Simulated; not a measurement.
# CuBiSCl2: reading a single point

```
Bi Cl Cu S
1.0
     1.99163    6.41598    0.00000
     1.99163   -6.41598    0.00000
     0.00000    0.00000   -8.62790
Bi Cl Cu S
2 4 2 2
Direct
  0.29970 0.70030 0.75000
  0.70030 0.29970 0.25000
  0.35239 0.64761 0.43825
  0.64761 0.35239 0.93825
  0.64761 0.35239 0.56175
  0.35239 0.64761 0.06175
  0.00000 0.00000 0.50000
  0.00000 0.00000 0.00000
  0.93727 0.06273 0.75000
  0.06273 0.93727 0.25000
```

Method: PBE, with U_eff = 1.51 eV on Cu d (all-electron-ortho-atomic projectors), collinear spin; PAW, plane waves to 420 eV, 5×5×2 (shifted by 0.5, 0.5, 0 steps) mesh, fermi-dirac occupations (width 0.1 eV), atoms fixed.

The state carries no moments; the state need not be the lowest.

- Contacts: Cu–S at 2.30 Å: least valence density 0.50 e/Å³ and ELF 0.22 there. Bi–S at 2.66 Å: least valence density 0.43 e/Å³ and ELF 0.48 there. Bi–Cl at 2.77 Å: least valence density 0.30 e/Å³ and ELF 0.28 there. These are pseudo-fields; inside the PAW spheres they differ from the all-electron ones.
- Stress: The pressure is 1.4 GPa (compression positive), so with the atoms held at these fractions the cell would first expand. The principal stresses 0.1, 1.9, 2.1 GPa differ, so its shape would change too.
- Electronic structure: The gap is 0.79 eV, direct at the points sampled.
- Forces: The largest is on Bi1 (and as large on other atoms): 0.37 eV/Å, components (0.00, -0.37, 0.00). It makes 132° with the line to a nearest neighbour, S9 at 2.66 Å.
- Band edges: Within 0.7 eV of the edges, the states project mainly on Cu d (56 %), Cl p (17 %) and S p (17 %) below the gap and on Bi p (64 %) above it.

Origin: a database entry at a rescaled volume. Caveats: the input typed no starting moments; no spin-orbit coupling, which can shift this gap by tenths of an eV.

Timing: the run behind this (10 atoms in its input) took 42 s (wall time) on 2 threads (processor not recorded). The program was a development build.
